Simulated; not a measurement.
**SnS: short molecular dynamics at 450 K**

Computed with an electronic-structure code, DFT PBEsol, scalar-relativistic, plane waves, PAW. Settings: plane waves to 420 eV, k-mesh 2×2×2 (shifted by 0.5, 0.5, 0.5 steps), Fermi–Dirac smearing 0.039 eV. The mesh is coarse. No spin polarisation.

16 atoms, starting at 1.01 times the perfect crystal's volume (space group Cmcm, not the usual structure, the cell as given, not relaxed at this level); Nosé–Hoover thermostat at 450 K, fixed cell; 17 steps of 6 fs. The run is short and not equilibrated. The time step is on the long side.

First frame:

```
Sn S
1.0
     2.08089    5.75907   -4.19088
     2.08089    5.75907    4.19088
     8.32356    0.00000    0.00000
Sn S
8 8
Direct
  0.49500 0.74500 0.44000
  0.99500 0.24500 0.44000
  0.49500 0.74500 0.94000
  0.99500 0.24500 0.94000
  0.00500 0.75500 0.06000
  0.50500 0.25500 0.06000
  0.00500 0.75500 0.56000
  0.50500 0.25500 0.56000
  0.72400 0.97400 0.32550
  0.22400 0.47400 0.32550
  0.72400 0.97400 0.82550
  0.22400 0.47400 0.82550
  0.77600 0.52600 0.17450
  0.27600 0.02600 0.17450
  0.77600 0.52600 0.67450
  0.27600 0.02600 0.67450
```

* Mean temperature over the second half: 336 K
* Mean pressure over the second half (kinetic part included): -0.6 GPa
* Mean potential energy above the perfect crystal (as given, at volume ratio 1; besides heat the difference comes from the crystal's own forces of up to 0.47 eV/Å and pressure of -4.2 GPa; its own run had another smearing, without effect beside its gap): 24 meV/atom
* Drift of the conserved energy over the run: 0.1 meV/atom
* Mean-square drift of S from first to last step (mean shift of all atoms removed): 0.09 Å²
* Mean-square drift of Sn from first to last step (mean shift of all atoms removed): 0.09 Å²

Pair distribution functions g(r), second half of the run, up to half the cell's height:

```csv
r (Å),S-Sn
2.35,0.0
2.45,1.0
2.55,5.7
2.65,3.0
2.75,2.6
2.85,2.0
2.95,3.1
3.05,3.0
3.15,1.9
3.25,1.0
```

Along the run (potential energy from its first value; pressure with the kinetic part):

| t (fs) | T (K) | ΔE_pot (meV/atom) | P (GPa) |
| --- | --- | --- | --- |
| 0.0 | 450 | 0.0 | -4.4 |
| 6.0 | 446 | 0.5 | -4.5 |
| 12.0 | 437 | 1.7 | -4.5 |
| 18.0 | 424 | 3.3 | -4.4 |
| 24.0 | 410 | 5.0 | -4.2 |
| 30.0 | 397 | 6.6 | -4.0 |
| 36.0 | 387 | 7.9 | -3.7 |
| 42.0 | 381 | 8.8 | -3.3 |
| 48.0 | 378 | 9.4 | -2.9 |
| 54.0 | 378 | 9.6 | -2.5 |
| 60.0 | 379 | 9.8 | -2.0 |
| 66.0 | 379 | 10.2 | -1.5 |
| 72.0 | 374 | 11.2 | -1.0 |
| 78.0 | 362 | 13.2 | -0.5 |
| 84.0 | 340 | 16.4 | 0.0 |
| 90.0 | 308 | 21.0 | 0.4 |
| 96.0 | 270 | 26.4 | 0.8 |
| 102.0 | 233 | 31.7 | 1.1 |

Cost: 1 run of about 4.3 core-minutes (earlier runs that led there not counted), on Intel Xeon Platinum 8488C (Sapphire Rapids) (shared hosts).